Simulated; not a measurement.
# CsH (Fm-3m): single point with PBE

Aim: the single point of CsH with PBE.

Everything below comes from runs of the program. Logs are shortened: lines on timing, memory, paths and dates and some standing lists are left out, and cuts for length are marked.

## 1. Starting point

Symmetry: Fm-3m, No. 225, cubic system. Conventional cell: a = 6.376 Å, b = 6.376 Å, c = 6.376 Å, α = 90.00°, β = 90.00°, γ = 90.00°. Around Cs (site symmetry m-3m) lie 6 H at 3.19 Å. H (site symmetry m-3m) is surrounded by 6 Cs at 3.19 Å.

## 2. Single point, PBE

File input.yaml:

```yaml
crystal:
  lattice:
    - [0.0, 3.188, 3.188]
    - [3.188, 0.0, 3.188]
    - [3.188, 3.188, 0.0]
  atoms:
    - { symbol: Cs, position: [0.0, 0.0, 0.0] }
    - { symbol: H, position: [0.5, 0.5, 0.5] }
kpoints:
  mp_grid: { grid: [7, 7, 7] }
scf:
  occupations: { method: gaussian, width: 0.02 }
hamiltonian:
  xc: pbe
  pseudopotentials: { kind: all_electron, lapw: { basis_error: 0.001 } }
output:
  forces: true
  stress: true
  eigenvalues: true
```

Potentials or basis: all-electron LAPW, scalar-relativistic.

On the command line:

```sh
$ dft run input.yaml --threads 1 --pin off --max-ram 3072MiB --backend cpu --events-out ev --progress --plain --runs-dir out
```

Standard output:

```text
Warning: RAYON_NUM_THREADS=1 ignored (pool sized by the plan → 1); use --threads N
LAPW: plane waves up to 5.113 Å⁻¹, error target 1.0e-3 eV per atom; small_component_spin mean_spin; H in spheres of 1.283 Å, 1 of its electrons in bands, Dirac shells []; Cs in spheres of 1.905 Å, 25 of its electrons in bands, Dirac shells [] (how accurate: hamiltonian.pseudopotentials.lapw.basis_error, Limitations)
Engine: dft, aarch64-unknown-linux-gnu
Pseudopotentials: kind: all_electron
Pseudopotential: Cs, LAPW, valence charge 25, lapw/all_electron/scalar/gaussian/Cs, Koelling and Harmon's equation, gaussian nucleus
Pseudopotential: H, LAPW, valence charge 1, lapw/all_electron/scalar/gaussian/H, Koelling and Harmon's equation, gaussian nucleus
Functional definition: PBE
  parameter kappa = 0.804
  parameter beta = 0.06672455060314922
  exchange = pbe_x(kappa = kappa, mu = beta*pi^2/3)
  correlation = pbe_c(beta = beta)
Crystal: 2 atoms, lattice volume = 64.801 Å³
Basis set: ecut = 99.62032450690936 eV, 137 PW (Γ), exchange–correlation at level 2
Bands: 17, of which v1, the nominal top of the filled ones, is band 13 counted from 1 (12 counted from 0)
Symmetry: 48 space group operations
Space group: Fm-3m (ITA 225), of the structure as read, at distance tolerance 4.0e-5 Å
k-points: 20 of 343
Non-local potential: Cs, projectors of the file, none
Non-local potential: H, projectors of the file, none
Initial density: superposition of atomic densities (chi_scale 0.1, normalization cell, long waves kept (reshape's long-wave potential 0.00 eV rms))
Initial wavefunctions: plane waves of lowest kinetic energy (no species holds an atomic orbital)
Functional: x = pbe(κ = 0.804, μ = 0.2195149727645171), c = pbe(β = 0.06672455060314922)
iter 1 solved again at ethr=4.17e-3 eV; its pass at ethr=1.00e-1 eV (dr2=1.08e0 eV) is discarded
SCF iter   1: F=—  HF=-211902.582705 eV  |F-HF|=—  |Δ(HF+E_count)|=         —  Δρ=2.63e-2  dr2=1.08e0  ethr=4.17e-3  ⟨swp⟩=2.0  Hψ=2144  notcnv=0
preconditioner: auto → none  [insulator: Δε(μ)=4.224 eV  Ē_g=11.327 eV  σ=0.020 eV  W_gap=1.00  n_scr=14 (ndim 8)  ℏωp=13.0 eV  f_vac=0.000  D(μ)=0.00/eV (n_scr^D=0)  ε∞_Penn≈2.3]
iter 2 solved again at ethr=2.16e-4 eV; its pass at ethr=4.16e-3 eV (dr2=5.62e-2 eV) is discarded
SCF iter   2: F=—  HF=-211901.728232 eV  |F-HF|=—  |Δ(HF+E_count)|=   8.54e-1  Δρ=5.86e-3  dr2=5.62e-2  ethr=2.16e-4  ⟨swp⟩=2.1  Hψ=1847  notcnv=0
SCF iter   3: F=—  HF=-211901.736726 eV  |F-HF|=—  |Δ(HF+E_count)|=         —  Δρ=1.73e-3  dr2=4.53e-3  ethr=2.16e-4  ⟨swp⟩=3.0  Hψ=1218  notcnv=0
the basis was enlarged: its passes take 884.9 KiB over the memory plan, 1 of 1 planned eigensolver slots
SCF iter   4: F=—  HF=-211901.743590 eV  |F-HF|=—  |Δ(HF+E_count)|=   6.86e-3  Δρ=3.79e-4  dr2=2.13e-4  ethr=1.74e-5  ⟨swp⟩=3.0  Hψ=1266  notcnv=0
SCF iter   5: F=—  HF=-211901.743895 eV  |F-HF|=—  |Δ(HF+E_count)|=   3.05e-4  Δρ=5.30e-5  dr2=3.87e-6  ethr=8.19e-7  ⟨swp⟩=3.0  Hψ=1227  notcnv=0
SCF iter   6: F=-211901.743906 eV  HF=-211901.743906 eV  |F-HF|=3.29e-7  |Δ(HF+E_count)|=   1.14e-5  Δρ=7.88e-6  dr2=7.07e-8  ethr=1.49e-8  ⟨swp⟩=3.0  Hψ=1157  notcnv=0
SCF 1 converged in 6 iterations: F = -211901.743906 eV  dr2 = 7.07e-8
SCF converged after 6 iterations
Free energy (F): -211901.743906 eV
Harris-Foulkes:  -211901.743906 eV  (|F-HF|=3.29e-7)
Internal energy: -211901.743906 eV  (E = F + TS)
E sigma→0 (E₀):  -211901.743906 eV
Fermi energy:    6.392619 eV
--- Per-component energies (eV) ---
  E_band       = -1577.109178
  E_kinetic    = 225266.602392
  E_xc         = -5250.812232
  E_electrostatic = -431917.534067  (all electrons and nuclei)
  E_smearing   = -0.000000  (= −TS)
  E_closure    = 0.000000  (closes the sum)
  E_atoms      = -211897.201412  (free atoms, spherical and without spin; not in F)
  Σ components = -211901.743906   (vs F -211901.743906, Δ=0.00e0)
  Basis errors (estimates in eV, not in F): energy 3.3e-4 per atom: plane waves 2.9e-4 (1.5e-4 summed), levels above the bands 0.0e0, relativity 8.7e-9, radial functions 3.7e-5, core shells 5.5e-7; eigenvalues (radial functions only) 8.0e-5; not estimated: angular momenta, meshes, grids; target (lapw.basis_error) 1.0e-3; muffin-tin radii H 1.283 Å, Cs 1.905 Å
--- Forces (eV/Å), atoms counted from 1 ---
  atom   1  Cs    -0.00000000    -0.00000000     0.00000000
  atom   2  H      0.00000000    -0.00000000    -0.00000000
  max |Σ_I F_I| component: 3.70e-31 eV/Å
--- Stress (GPa, compression-positive) ---
        0.263459      -0.000000       0.000000
       -0.000000       0.263459       0.000000
        0.000000       0.000000       0.263459
  P = ⅓ Tr σ = 0.2635 GPa (2.635 kbar)
--- Band table (eV; the first three rows and the last of 20) ---
  k-point 0: bands = ["-150.0447", "-150.0447", "-150.0447", "-63.5712", "-63.5712", "-63.5712", "-63.5671", "-63.5671", "-16.2023", "-2.6680", "-2.6680", "-2.6680", "3.5215", "10.4509", "10.4509", "10.4509", "11.1033"]
  k-point 1: bands = ["-150.0447", "-150.0447", "-150.0447", "-63.5712", "-63.5712", "-63.5712", "-63.5671", "-63.5671", "-16.1880", "-2.8448", "-2.6858", "-2.6858", "3.8218", "9.7990", "10.5771", "10.5771", "10.9212"]
  k-point 2: bands = ["-150.0447", "-150.0447", "-150.0447", "-63.5712", "-63.5712", "-63.5712", "-63.5671", "-63.5671", "-16.1555", "-3.2025", "-2.7249", "-2.7249", "4.4979", "8.5662", "10.3811", "10.3811", "11.2683"]
  k-point 19: bands = ["-150.0447", "-150.0447", "-150.0447", "-63.5712", "-63.5712", "-63.5712", "-63.5671", "-63.5671", "-16.1023", "-3.1937", "-3.1691", "-2.9215", "4.5346", "9.0195", "9.7056", "10.7285", "12.8969"]
```

Run time: 1.6 s. Hardware: 1 thread of Arm Neoverse V2, shared host; peak memory 0.21 GiB.

Results:

| Item | Value |
| --- | --- |
| Free energy | -211901.7439 eV |
| Pressure | 0.3 GPa |
| Band gap on the k mesh | 2.57 eV, direct |

Levels at points of the mesh, in eV from the valence-band top:
```csv
k point,band 11,band 12,band 13,band 14,band 15,band 16
"(0.00, 0.00, 0.00)",-7.77,-7.77,-1.58,5.34,5.34,5.34
```

Caveat: spin-orbit coupling is left out, which moves the levels of the heavy elements; an odd mesh through Γ misses points on the zone boundary, where band edges often lie.
